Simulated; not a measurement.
**TlInTe2 squeezed and stretched**

A database entry relaxed whole under r2SCAN (I4/mcm):

```xyz
8
Lattice="-4.3290 4.3290 3.6386 4.3290 -4.3290 3.6386 4.3290 4.3290 -3.6386" Properties=species:S:1:pos:R:3 pbc="T T T"
Tl    0.0000    0.0000    1.8193
Tl    0.0000    0.0000    5.4578
In    0.0000    4.3290    1.8193
In    4.3290    0.0000    1.8193
Te    1.5348    5.8638    0.0000
Te    2.7942    1.5348    0.0000
Te    2.7942   -1.5348    3.6386
Te    1.5348    2.7942    3.6386
```

The cell was scaled uniformly, its shape held, and the atoms relaxed at each volume with plane-wave PAW DFT (r2SCAN, 500 eV, 6×6×6 Γ-centred mesh, fermi-dirac occupations of width 0.020 eV; no spin, no spin-orbit coupling). One row is withheld.

| volume (Å³/atom) | energy over the lowest (meV/atom) | pressure (GPa) |
| --- | --- | --- |
| 32.049 | 10.5 | 1.73 |
| 32.730 | 4.5 | 1.09 |
| 33.412 | ? | ? |
| 34.094 | 0.0 | 0.01 |
| 34.776 | 0.9 | -0.43 |
| 35.458 | 3.6 | -0.84 |
| 36.140 | 7.9 | -1.20 |

Task: Fit the pressures of the other rows to the third-order Birch-Murnaghan form.

Result: With f = [(V₀/V)^(2/3) − 1]/2 and P = 3B₀f(1 + 2f)^(5/2)[1 + 3(B₀′ − 4)f/2], least squares gives V₀ = 34.11 Å³ an atom, B₀ = 23.8 GPa and B₀′ = 4.8; the rows miss the fit by less than 0.01 GPa. The slope of the energies differs from these pressures by less than 0.05 GPa.

Task: What does the withheld row hold?

Result: The fit gives 0.52 GPa at 33.412 Å³; the run gave 0.52 GPa and 1.1 meV an atom.

Caveats: the shape of the cell was held, so B₀ is an upper bound where the axes differ in stiffness; 0 K, fixed nuclei; the symmetry was kept, and this need not be the phase that is stable at 0 K; one mesh for all volumes; no dispersion correction, so weakly bound layers stand too far apart; pressure is positive in compression.

Time and hardware: 8 timed runs behind this (inputs of 8 atoms) took 1.8 to 2.9 min of wall time each (median 2.7 min), on 2 threads of Intel Xeon Platinum 8259CL (Skylake/Cascade Lake). Launch command: `dft run input.yaml --threads 2 --pin off --max-ram 5632MiB --backend cpu --events-out ev --progress --plain --runs-dir out`. The hosts were shared with other jobs. The program was a development build.
